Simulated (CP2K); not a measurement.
# TiRh (P4/mmm) in CP2K: further runs

Runs on TiRh. Level: PBEsol. Tasks: relaxation of cell and atoms.

All numbers are computed with CP2K 2026.2; they aren't measurements. Logs are shortened: lines on timing, memory, paths and dates and some standing lists are left out, and cuts for length are marked.

## Step 1: Starting point

Symmetry: P4/mmm, No. 123, tetragonal system. The conventional cell has a = 2.988 Å, b = 2.988 Å, c = 3.350 Å, α = 90.00°, β = 90.00°, γ = 90.00°. Rh (site symmetry 4/mmm) has 8 Ti at 2.70 Å and 4 Rh at 2.99 Å as nearest neighbours. Around Ti (site symmetry 4/mmm) lie 8 Rh at 2.70 Å and 4 Ti at 2.99 Å.

## Step 2: Relaxation of cell and atoms, PBEsol

File tirh_vcrelax.inp:

```
&GLOBAL
  PROJECT tirh_vcrelax
  RUN_TYPE CELL_OPT
  PRINT_LEVEL LOW
&END GLOBAL
&FORCE_EVAL
  METHOD QS
  STRESS_TENSOR ANALYTICAL
  &DFT
    BASIS_SET_FILE_NAME BASIS_MOLOPT_UZH
    POTENTIAL_FILE_NAME POTENTIAL_UZH
    &MGRID
      CUTOFF 450
      REL_CUTOFF 60
      NGRIDS 5
    &END MGRID
    &QS
      METHOD GPW
      EPS_DEFAULT 1.0E-10
      EXTRAPOLATION USE_PREV_P
    &END QS
    &KPOINTS
      SCHEME MONKHORST-PACK 7 7 6
      GAMMA_CENTERED T
    &END KPOINTS
    &SCF
      SCF_GUESS ATOMIC
      EPS_SCF 1.0E-6
      MAX_SCF 100
      ADDED_MOS 16
      CHOLESKY OFF
      EPS_EIGVAL 1.0E-7
      &DIAGONALIZATION ON
        ALGORITHM STANDARD
      &END DIAGONALIZATION
      &MIXING ON
        METHOD BROYDEN_MIXING
        ALPHA 0.4
        BETA 1.5
        NBUFFER 8
      &END MIXING
      &SMEAR ON
        METHOD FERMI_DIRAC
        ELECTRONIC_TEMPERATURE [K] 580.226
      &END SMEAR
    &END SCF
    &XC
      &XC_FUNCTIONAL
        &GGA_X_PBE_SOL
        &END GGA_X_PBE_SOL
        &GGA_C_PBE_SOL
        &END GGA_C_PBE_SOL
      &END XC_FUNCTIONAL
    &END XC
    &PRINT
      &KPOINTS ON
      &END KPOINTS
      &MULLIKEN ON
        &EACH
          CELL_OPT 0
        &END EACH
        ADD_LAST NUMERIC
      &END MULLIKEN
      &MO ON
        ENERGIES T
        OCCUPATION_NUMBERS T
        &EACH
          QS_SCF 0
          CELL_OPT 0
        &END EACH
        ADD_LAST NUMERIC
      &END MO
    &END PRINT
  &END DFT
  &SUBSYS
    &CELL
      A 2.9880000000 0.0000000000 0.0000000000
      B 0.0000000000 2.9880000000 0.0000000000
      C 0.0000000000 0.0000000000 3.3500000000
      PERIODIC XYZ
    &END CELL
    &COORD
      SCALED
      Rh  0.0000000000 0.0000000000 0.0000000000
      Ti  0.5000000000 0.5000000000 0.5000000000
    &END COORD
    &KIND Rh
      BASIS_SET DZVP-MOLOPT-PBE-GTH-q17
      POTENTIAL GTH-PBE-q17
    &END KIND
    &KIND Ti
      BASIS_SET DZVP-MOLOPT-PBE-GTH-q12
      POTENTIAL GTH-PBE-q12
    &END KIND
    &PRINT
      &ATOMIC_COORDINATES ON
      &END ATOMIC_COORDINATES
      &CELL ON
      &END CELL
      &SYMMETRY ON
      &END SYMMETRY
    &END PRINT
  &END SUBSYS
  &PRINT
    &FORCES ON
    &END FORCES
    &STRESS_TENSOR ON
    &END STRESS_TENSOR
  &END PRINT
&END FORCE_EVAL
&MOTION
  &CELL_OPT
    OPTIMIZER BFGS
    MAX_ITER 40
    MAX_FORCE [eV*angstrom^-1] 0.03
    RMS_FORCE [eV*angstrom^-1] 0.03
    MAX_DR 1.0E-2
    RMS_DR 1.0E-2
    EXTERNAL_PRESSURE [bar] 0.0
    PRESSURE_TOLERANCE [bar] 200
    KEEP_SPACE_GROUP T
  &END CELL_OPT
  &PRINT
    &TRAJECTORY ON
    &END TRAJECTORY
    &CELL ON
    &END CELL
    &FORCES ON
    &END FORCES
    &STRESS ON
    &END STRESS
    &RESTART OFF
    &END RESTART
    &RESTART_HISTORY OFF
    &END RESTART_HISTORY
  &END PRINT
&END MOTION
```

Potentials or basis: POTENTIAL_UZH Rh GTH-PBE-q17, Ti GTH-PBE-q12; DZVP-MOLOPT-PBE-GTH basis.

The run is started by

```sh
> OMP_NUM_THREADS=1 cp2k.psmp -i tirh_vcrelax.inp -o tirh_vcrelax.out
```

tirh_vcrelax.out:

```text

 CP2K| version string:                                       CP2K version 2026.2
 CP2K| Input file name                                          tirh_vcrelax.inp

 GLOBAL| Force Environment number                                              1
 GLOBAL| Basis set file name                                    BASIS_MOLOPT_UZH
 GLOBAL| Potential file name                                       POTENTIAL_UZH
 GLOBAL| MM Potential file name                                     MM_POTENTIAL
 GLOBAL| Coordinate file name                                      __STD_INPUT__
 GLOBAL| Method name                                                        CP2K
 GLOBAL| Project name                                               tirh_vcrelax
 GLOBAL| Run type                                                       CELL_OPT
 GLOBAL| FFT library                                                       FFTW3
 GLOBAL| Diagonalization library                                       ScaLAPACK
[... 7 lines left out ...]
 GLOBAL| CPU model name                                                  UNKNOWN

 CELL| Volume [angstrom^3]:                                            29.909282
 CELL| Vector a [angstrom]:       2.988     0.000     0.000   |a| =     2.988000
 CELL| Vector b [angstrom]:       0.000     2.988     0.000   |b| =     2.988000
 CELL| Vector c [angstrom]:       0.000     0.000     3.350   |c| =     3.350000
 CELL| Angle (b,c), alpha [degree]:                                    90.000000
 CELL| Angle (a,c), beta  [degree]:                                    90.000000
 CELL| Angle (a,b), gamma [degree]:                                    90.000000
 CELL| Numerically orthorhombic:                                             YES
 CELL| Periodicity                                                           XYZ

 CELL_REF| Volume [angstrom^3]:                                        29.909282
 CELL_REF| Vector a [angstrom     2.988     0.000     0.000   |a| =     2.988000
 CELL_REF| Vector b [angstrom     0.000     2.988     0.000   |b| =     2.988000
 CELL_REF| Vector c [angstrom     0.000     0.000     3.350   |c| =     3.350000
 CELL_REF| Angle (b,c), alpha [degree]:                                90.000000
 CELL_REF| Angle (a,c), beta  [degree]:                                90.000000
 CELL_REF| Angle (a,b), gamma [degree]:                                90.000000
 CELL_REF| Numerically orthorhombic:                                         YES
 CELL_REF| Periodicity                                                       XYZ

[... 9 lines left out ...]

  Total number of            - Atomic kinds:                                   2
                             - Atoms:                                          2
                             - Shell sets:                                     2
                             - Shells:                                        16
                             - Primitive Cartesian functions:                 13
                             - Cartesian basis functions:                     62
                             - Spherical basis functions:                     52

  Maximum angular momentum of- Orbital basis functions:                        3
                             - Local part of the GTH pseudopotential:          2
                             - Non-local part of the GTH pseudopotential:      4

 MODULE QUICKSTEP: ATOMIC COORDINATES IN ANGSTROM

   Atom Kind Element         X             Y             Z       Z(eff)     Mass
      1    1 Rh   45      0.000000      0.000000      0.000000  17.0000 102.9055
      2    2 Ti   22      1.494000      1.494000      1.675000  12.0000  47.8670

 Crystal Symmetry Information
       International Symbol:                                              P4/mmm
       Point Group Symbol:                                                 4/mmm
       Schoenflies Symbol:                                                 D4h^1
       Number of Symmetry Operations:                                         16

 SCF PARAMETERS         Density guess:                                    ATOMIC
[... 9 lines left out ...]
                        --------------------------------------------------------
                        level_shift [a.u.]:                             0.000000
                        added MOs                                        16    0
                        --------------------------------------------------------
                        Mixing method:                            BROYDEN_MIXING
[... 11 lines left out ...]
 *******************************************************************************
 BRILLOUIN| K-point scheme                                        Monkhorst-Pack
 BRILLOUIN| K-Point grid                                             7    7    6
 BRILLOUIN| Gamma-centered k-point mesh                                     ON
 BRILLOUIN| K-point symmetry accuracy                               0.100000E-05
[... 109 lines left out ...]
     9 Broy./Diag. 0.40E+00    3.6     0.00108263      -167.4463766838  9.05E-04
    10 Broy./Diag. 0.40E+00    3.6     0.00007396      -167.4464572618 -8.06E-05
    11 Broy./Diag. 0.40E+00    3.6     0.00007221      -167.4463705327  8.67E-05
    12 Broy./Diag. 0.40E+00    3.6     0.00007834      -167.4463613366  9.20E-06
    13 Broy./Diag. 0.40E+00    3.6     0.00000345      -167.4463557877  5.55E-06
    14 Broy./Diag. 0.40E+00    3.6     0.00000236      -167.4463701316 -1.43E-05
    15 Broy./Diag. 0.40E+00    3.6     0.00000028      -167.4463687813  1.35E-06
[... 172 lines left out ...]
 OPT| Scaling factor                                                0.0000000000
 OPT| Step size                                                     0.0078101457
 OPT| Trust radius                                                  0.4724315332
 OPT| Decrease in energy                                                     YES
 OPT|
 OPT| Maximum step size                                             0.0078101457
 OPT| Convergence limit for maximum step size                       0.0100000000
 OPT| Maximum step size is converged                                         YES
 OPT|
 OPT| RMS step size                                                 0.0037924771
 OPT| Convergence limit for RMS step size                           0.0100000000
 OPT| RMS step size is converged                                             YES
 OPT|
 OPT| Maximum gradient                                              0.0069045208
 OPT| Convergence limit for maximum gradient                        0.0005834072
 OPT| Maximum gradient is converged                                           NO
 OPT|
 OPT| RMS gradient                                                  0.0033554920
 OPT| Convergence limit for RMS gradient                            0.0005834072
 OPT| RMS gradient is converged                                               NO
 OPT|
 OPT| Pressure deviation [bar]                                 -57431.9626759161
 OPT| Pressure tolerance [bar]                                    200.0000000000
 OPT| Pressure is converged                                                   NO
 OPT| **************************************************************************
[... 101 lines left out ...]
 OPT| **************************************************************************
 OPT| Step number                                                              2
 OPT| Optimization method                                                   BFGS
 OPT| Total energy [hartree]                                     -167.4470928566
 OPT| Internal pressure [bar]                                    3523.1257973674
 OPT| Effective energy change [hartree]                            -0.0005609849
 OPT| Predicted energy change [hartree]                            -0.0005863038
 OPT| Scaling factor                                                0.0000000000
 OPT| Step size                                                     0.0599228709
 OPT| Trust radius                                                  0.4724315332
 OPT| Decrease in energy                                                     YES
 OPT|
 OPT| Maximum step size                                             0.0599228709
 OPT| Convergence limit for maximum step size                       0.0100000000
 OPT| Maximum step size is converged                                          NO
 OPT|
 OPT| RMS step size                                                 0.0291216028
 OPT| Convergence limit for RMS step size                           0.0100000000
 OPT| RMS step size is converged                                              NO
 OPT|
 OPT| Maximum gradient                                              0.0005059269
 OPT| Convergence limit for maximum gradient                        0.0005834072
 OPT| Maximum gradient is converged                                          YES
 OPT|
 OPT| RMS gradient                                                  0.0002158833
 OPT| Convergence limit for RMS gradient                            0.0005834072
 OPT| RMS gradient is converged                                              YES
 OPT|
 OPT| Pressure deviation [bar]                                   3523.1257973674
 OPT| Pressure tolerance [bar]                                    200.0000000000
 OPT| Pressure is converged                                                   NO
 OPT| **************************************************************************
[... 249 lines left out ...]
 OPT|
 OPT| RMS step size                                                 0.0000865244
 OPT| Convergence limit for RMS step size                           0.0100000000
 OPT| RMS step size is converged                                             YES
 OPT|
 OPT| Maximum gradient                                              0.0001584953
 OPT| Convergence limit for maximum gradient                        0.0005834072
 OPT| Maximum gradient is converged                                          YES
 OPT|
 OPT| RMS gradient                                                  0.0000533468
 OPT| Convergence limit for RMS gradient                            0.0005834072
 OPT| RMS gradient is converged                                              YES
 OPT|
 OPT| Pressure deviation [bar]                                   -122.3553638813
 OPT| Pressure tolerance [bar]                                    200.0000000000
 OPT| Pressure is converged                                                  YES
 OPT| **************************************************************************

 *******************************************************************************
 ***                    GEOMETRY OPTIMIZATION COMPLETED                      ***
 *******************************************************************************

 write_final_structure: Optimization converged, writing XYZ file gladly:
  tirh_vcrelax-FINAL-1_4.xyz

 write_final_structure: Optimization converged, writing CIF file gladly:
  tirh_vcrelax-FINAL-1_4.cif

 write_final_structure: Done!

                    Reevaluating energy at the minimum

 CELL| Volume [angstrom^3]:                                            28.959675
 CELL| Vector a [angstrom]:       2.954     0.000     0.000   |a| =     2.954005
 CELL| Vector b [angstrom]:       0.000     2.954     0.000   |b| =     2.954005
 CELL| Vector c [angstrom]:       0.000     0.000     3.319   |c| =     3.318726
 CELL| Angle (b,c), alpha [degree]:                                    90.000000
 CELL| Angle (a,c), beta  [degree]:                                    90.000000
 CELL| Angle (a,b), gamma [degree]:                                    90.000000
 CELL| Numerically orthorhombic:                                             YES
 CELL| Periodicity                                                           XYZ
[... 547 lines left out ...]
 MO|     30               1.645595              44.778911               0.000000
 MO|     31               1.754220              47.734745               0.000000
 MO| Sum:                                                              28.408533
 MO| E(Fermi):            0.570235 a.u.         15.516882 eV

 [... the levels of further k-points ...]

 !-----------------------------------------------------------------------------!
                     Mulliken Population Analysis

 #  Atom  Element  Kind  Atomic population                           Net charge
       1     Rh       1         17.534979                             -0.534979
       2     Ti       2         11.465021                              0.534979
 # Total charge                             29.000000                  0.000000

 !-----------------------------------------------------------------------------!

 ENERGY| Total FORCE_EVAL ( QS ) energy [hartree]           -167.447094936540424
```

Wall time 5.7 min (1 thread of Arm Neoverse V2, shared host); peak memory 0.33 GiB.

Results:

| Item | Value |
| --- | --- |
| Free energy | -4556.4672 eV |
| Relaxed volume | 14.48 Å³/atom |
| Relaxed cell | a = 2.954 Å, b = 2.954 Å, c = 3.319 Å, α = 90.00°, β = 90.00°, γ = 90.00° |
| Space group after relaxing (to 0.05 Å) | P4/mmm (No. 123) |
| Energy gained by relaxing | 9.9 meV/atom |
| Ionic steps | 6 |
| Pressure after relaxing | 0.0 GPa |
| Band gap on the k mesh | none (metal or under the smearing width) |
| Mulliken charges | Rh -0.53; Ti +0.53 e |

Step by step:
| step | energy change (eV) | largest force (eV/Å) | volume (Å³) |
| --- | --- | --- | --- |
| 1 | 0.0000 | 0.0000 | 29.91 |
| 2 | -0.0044 | 0.0000 | 29.79 |
| 3 | -0.0197 | 0.0000 | 28.91 |
| 4 | -0.0197 | 0.0000 | 28.96 |
| 5 | -0.0197 | 0.0000 | 28.96 |
| 6 | -0.0197 | 0.0000 | 28.96 |

Final structure:
```
CELL_PARAMETERS angstrom
2.95400 0.00000 0.00000
0.00000 2.95400 0.00000
0.00000 0.00000 3.31873
ATOMIC_POSITIONS crystal
Rh 0.00000 0.00000 0.00000
Ti 0.50000 0.50000 0.50000
```

Caveat: Mulliken charges move with the basis; the potentials were made for another functional, which shifts forces and pressure; the basis of atomic orbitals isn't converged, which shifts pressures, moduli and gaps.

## Step 3: Relaxation of cell and atoms, PBEsol, target pressure 10 GPa, at which the enthalpy is minimised

Edit tirh_vcrelax.inp of step 2 so:

```diff
@@ -118,3 +118,3 @@
     RMS_DR 1.0E-2
-    EXTERNAL_PRESSURE [bar] 0.0
+    EXTERNAL_PRESSURE [bar] 100000.0
     PRESSURE_TOLERANCE [bar] 200
```

Potentials or basis: POTENTIAL_UZH Rh GTH-PBE-q17, Ti GTH-PBE-q12; DZVP-MOLOPT-PBE-GTH basis.

The run is started by

```sh
> OMP_NUM_THREADS=1 cp2k.psmp -i tirh_vcrelax.inp -o tirh_vcrelax.out
```

It took 5.8 min on 1 thread of Arm Neoverse V2, shared host; peak memory 0.35 GiB.

The run converged. Its results:

```
Free energy                                            : -4556.4309 eV
Relaxed volume                                         : 13.88 Å³/atom
Relaxed cell                                           : a = 2.910 Å, b = 2.910 Å, c = 3.278 Å, α = 90.00°, β = 90.00°, γ = 90.00°
Space group after relaxing (to 0.05 Å)                 : P4/mmm (No. 123)
Energy change on relaxing (the enthalpy is what falls) : +8.2 meV/atom
Ionic steps                                            : 7
Pressure after relaxing                                : 10.0 GPa
Band gap on the k mesh                                 : none (metal or under the smearing width)
Mulliken charges                                       : Rh -0.57; Ti +0.57 e
```

Stress tensor (GPa, compression positive):
```
10.20  0.00  0.00
 0.00 10.20  0.00
 0.00  0.00  9.64
```

The path:
```csv
step,energy change (eV),largest force (eV/Å),volume (Å³)
1,0.0000,0.0000,29.91
2,-0.0102,0.0000,29.61
3,0.0333,0.0000,27.52
4,0.0146,0.0000,27.79
5,0.0162,0.0000,27.76
6,0.0165,0.0000,27.76
7,0.0165,0.0000,27.76
```

Final structure:
```yaml
crystal:
  lattice:
    - [2.90972, 0.00000, 0.00000]
    - [0.00000, 2.90972, 0.00000]
    - [0.00000, 0.00000, 3.27847]
  atoms:
    - { symbol: Rh, position: [0.00000, 0.00000, 0.00000] }
    - { symbol: Ti, position: [0.50000, 0.50000, 0.50000] }
```

Levels at points of the mesh, in eV from the Fermi level:
```
           k point  band 11  band 12  band 13  band 14  band 15  band 16  band 17  band 18
(0.00, 0.00, 0.00)    -5.71    -2.70    -2.70    -1.89     0.32     1.39     2.86     2.99
(0.00, 0.00, 0.50)    -4.18    -2.46    -2.46    -1.53    -1.43    -0.48     0.80     0.80
```

Caveat: Mulliken charges move with the basis; the potentials were made for another functional, which shifts forces and pressure; the basis of atomic orbitals isn't converged, which shifts pressures, moduli and gaps.

(Continued in part 2 of 2.)
